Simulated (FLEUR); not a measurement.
# MgSe (Fm-3m) in FLEUR: further runs, part 2 of 2

FLEUR MaX-R8.1 (later development tree).

## 9. Equation of state, PBEsol

Potentials or basis: all-electron, FLAPW.

This step only gathers the single runs of the series.

What came out:

- Equilibrium volume: 20.23 Å³/atom
- Bulk modulus: 65 GPa
- Pressure derivative of the bulk modulus: 4.1

Energy against volume, from the lowest point:
| volume (Å³/atom) | energy (meV/atom) |
| --- | --- |
| 19.031 | 15.91 |
| 19.436 | 6.72 |
| 19.841 | 1.55 |
| 20.246 | 0.00 |
| 20.651 | 1.71 |
| 21.056 | 6.37 |
| 21.461 | 13.70 |

## 10. Band structure, LDA

Changes to inp.xml since step 8:

```diff
@@ -6,6 +6,6 @@
    <calculationSetup>
-      <cutoffs Kmax="4.52" Gmax="14.0" GmaxXC="14.0" numbands="0"/>
+      <cutoffs Kmax="4.38" Gmax="13.6" GmaxXC="13.6" numbands="0"/>
       <scfLoop itmax="60" minDistance="0.00001" maxIterBroyd="15" imix="Anderson" alpha="0.05" precondParam="0.0" spinf="2.0" sdNocoIR="T"/>
       <coreElectrons ctail="T" frcor="F" kcrel="0" coretail_lmax="0"/>
-      <xcFunctional name="PBEs" relativisticCorrections="F"/>
+      <xcFunctional name="vwn" relativisticCorrections="F"/>
       <magnetism jspins="1"/>
@@ -13,3 +13,3 @@
       <expertModes spex="0" secvar="F"/>
-      <geometryOptimization l_f="F" forcealpha="1.0" forcemix="BFGS" epsdisp="0.0005" epsforce="0.0002"/>
+      <geometryOptimization l_f="F" forcealpha="1.0" forcemix="BFGS" epsdisp="0.00001" epsforce="0.00001"/>
       <ldaU l_linMix="F" mixParam="0.05" spinf="1.0"/>
@@ -24,3 +24,3 @@
       <xi:include xmlns:xi="http://www.w3.org/2001/XInclude" href="sym.xml"> </xi:include>
-      <bulkLattice scale="1.0196128224">
+      <bulkLattice scale="1.0">
          <bravaisMatrix>
@@ -34,3 +34,3 @@
       <species name="Selenium (Se)" element="Se" atomicNumber="34">
-         <mtSphere radius="2.46" gridPoints="837" logIncrement="0.015"/>
+         <mtSphere radius="2.53" gridPoints="837" logIncrement="0.015"/>
          <atomicCutoffs lmax="10" lnonsphr="10"/>
@@ -49,3 +49,3 @@
       <species name="Magnesium (Mg)" element="Mg" atomicNumber="12">
-         <mtSphere radius="2.17" gridPoints="741" logIncrement="0.015"/>
+         <mtSphere radius="2.24" gridPoints="741" logIncrement="0.015"/>
          <atomicCutoffs lmax="9" lnonsphr="9"/>
```

File crystal.txt:

```
MgSe
&input cartesian=F /
0.0000000000  2.7255000000  2.7255000000
2.7255000000  0.0000000000  2.7255000000
2.7255000000  2.7255000000  0.0000000000
1.8897261246
1.0 1.0 1.0

2
34 0.5000000000  0.5000000000  0.5000000000
12 0.0000000000  0.0000000000  0.0000000000

&kpt div1=8 div2=8 div3=8 gamma=T /
```

File inp.xml (bands):

```
<?xml version="1.0" encoding="UTF-8" standalone="no"?>
<fleurInput fleurInputVersion="0.39">
   <comment>
      MgSe                                                                                                
   </comment>
   <calculationSetup>
      <cutoffs Kmax="4.38" Gmax="13.6" GmaxXC="13.6" numbands="0"/>
      <scfLoop itmax="60" minDistance="0.00001" maxIterBroyd="15" imix="Anderson" alpha="0.05" precondParam="0.0" spinf="2.0" sdNocoIR="T"/>
      <coreElectrons ctail="T" frcor="F" kcrel="0" coretail_lmax="0"/>
      <xcFunctional name="vwn" relativisticCorrections="F"/>
      <magnetism jspins="1"/>
      <soc l_soc="F" theta="0.0" phi="0.0" spav="F"/>
      <expertModes spex="0" secvar="F"/>
      <geometryOptimization l_f="F" forcealpha="1.0" forcemix="BFGS" epsdisp="0.00001" epsforce="0.00001"/>
      <ldaU l_linMix="F" mixParam="0.05" spinf="1.0"/>
   </calculationSetup>
   <cell>
      <bzIntegration valenceElectrons="26.0" mode="hist" fermiSmearingEnergy="0.00183747">
         <kPointListSelection listName="path-1"/>
         <!-- k-points included here -->
         <xi:include xmlns:xi="http://www.w3.org/2001/XInclude" href="kpts.xml"> </xi:include>
      </bzIntegration>
      <!-- symmetry operations included here -->
      <xi:include xmlns:xi="http://www.w3.org/2001/XInclude" href="sym.xml"> </xi:include>
      <bulkLattice scale="1.0">
[... 29 lines left out ...]
         </electronConfig>
         <energyParameters s="3" p="2" d="3" f="4"/>
         <lo type="SCLO" l="0" n="2" eDeriv="0"/>
         <lo type="HELO" l="1" n="3" eDeriv="0"/>
         <lo type="HELO" l="1" n="3" eDeriv="1"/>
         <lo type="SCLO" l="2" n="3" eDeriv="2"/>
         <lo type="SCLO" l="3" n="4" eDeriv="2"/>
      </species>
   </atomSpecies>
   <atomGroups>
      <atomGroup species="Selenium (Se)">
         <relPos label="                   1">1.000/2.000 1.000/2.000 1.000/2.000</relPos>
         <force calculate="T" relaxXYZ="TTT"/>
      </atomGroup>
      <atomGroup species="Magnesium (Mg)">
         <relPos label="                   2">.0000000000 .0000000000 .0000000000</relPos>
         <force calculate="T" relaxXYZ="TTT"/>
      </atomGroup>
   </atomGroups>
   <output dos="F" band="T" slice="F">
      <checks vchk="F" cdinf="F"/>
      <bandDOS minEnergy="-.5*Htr" maxEnergy="0.5*Htr" sigma="0.015" storeEVData="T"/>
      <vacuumDOS vacdos="F" integ="F" star="F" nstars="0" locx1="0.0" locy1="0.0" locx2="0.0" locy2="0.0" nstm="0" tworkf="0.0"/>
      <unfoldingBand unfoldBand="F" supercellX="1" supercellY="1" supercellZ="1"/>
      <plotting iplot="0" polar="F">
         <plot TwoD="T" vec1="  1.0  0.0  0.0" vec2="  0.0  1.0  0.0" vec3="  0.0  0.0  1.0" zero="  0.0  0.0  0.0" file="plot"/>
      </plotting>
      <chargeDensitySlicing numkpt="0" minEigenval="0.0" maxEigenval="0.0" nnne="0" pallst="F"/>
      <specialOutput eonly="F"/>
      <moessbauerParams electricFieldGradient="T" isomerShift="T" coreHyperfine="T" valenceHyperfine="T"/>
      <magneticCircularDichroism mcd="F" energyLo="-10.0" energyUp="0.0"/>
   </output>
  <!-- We include the file relax.xml here to enable relaxations (see documentation) -->
  <xi:include xmlns:xi="http://www.w3.org/2001/XInclude" href="relax.xml"> <xi:fallback/> </xi:include>
</fleurInput>
```

Started as:

```bash
inpgen -f crystal.txt -profile fastHighL
# inp.xml edited to the form shown
fleur_MPI
fleur_MPI   # second run, on inp.xml (bands)
```

Run time: 22 s. Hardware: 1 thread of Intel Xeon 6975P-C (Granite Rapids), shared host; peak memory 0.06 GiB.

It converged, with:

- Free energy: -71476.7285 eV
- Band gap on the k mesh: 1.66 eV, indirect (least direct gap 2.38 eV)
- Band gap along the path: 1.66 eV, indirect (least direct gap 2.38 eV)
- Valence electrons inside the program's atomic spheres: Se 15.01; Mg 8.48 (radii Se 2.53, Mg 2.24 bohr)

Levels at the corners of the path, in eV from the valence-band top:
| point | band 11 | band 12 | band 13 | band 14 | band 15 | band 16 |
| --- | --- | --- | --- | --- | --- | --- |
| Γ | 0.00 | 0.00 | 0.00 | 2.38 | 7.39 | 7.39 |
| X | -4.27 | -1.79 | -1.79 | 1.66 | 3.91 | 11.58 |
| W | -3.33 | -3.33 | -2.58 | 4.43 | 6.86 | 7.52 |
| K | -3.79 | -3.36 | -1.44 | 2.93 | 6.22 | 8.85 |
| Γ | 0.00 | 0.00 | 0.00 | 2.38 | 7.39 | 7.39 |
| L | -4.98 | -0.58 | -0.58 | 3.71 | 6.02 | 6.02 |
| U | -3.79 | -3.36 | -1.44 | 2.93 | 6.22 | 8.85 |
| W | -3.33 | -3.33 | -2.58 | 4.43 | 6.86 | 7.52 |
| L | -4.98 | -0.58 | -0.58 | 3.71 | 6.02 | 6.02 |
| K | -3.79 | -3.36 | -1.44 | 2.93 | 6.22 | 8.85 |
| U | -3.79 | -3.36 | -1.44 | 2.93 | 6.22 | 8.85 |
| X | -4.27 | -1.79 | -1.79 | 1.66 | 3.91 | 11.58 |

Core levels (eV from the Fermi level):
| atom | levels |
| --- | --- |
| 1 Se | 1s1/2 -12472.3, 2s1/2 -1596.8, 2p1/2 -1433.2, 2p3/2 -1391.5, 3s1/2 -205.5, 3p1/2 -149.5, 3p3/2 -143.6 |
| 2 Mg | 1s1/2 -1248.7 |

As with any semilocal functional, this LDA gap is likely too small.
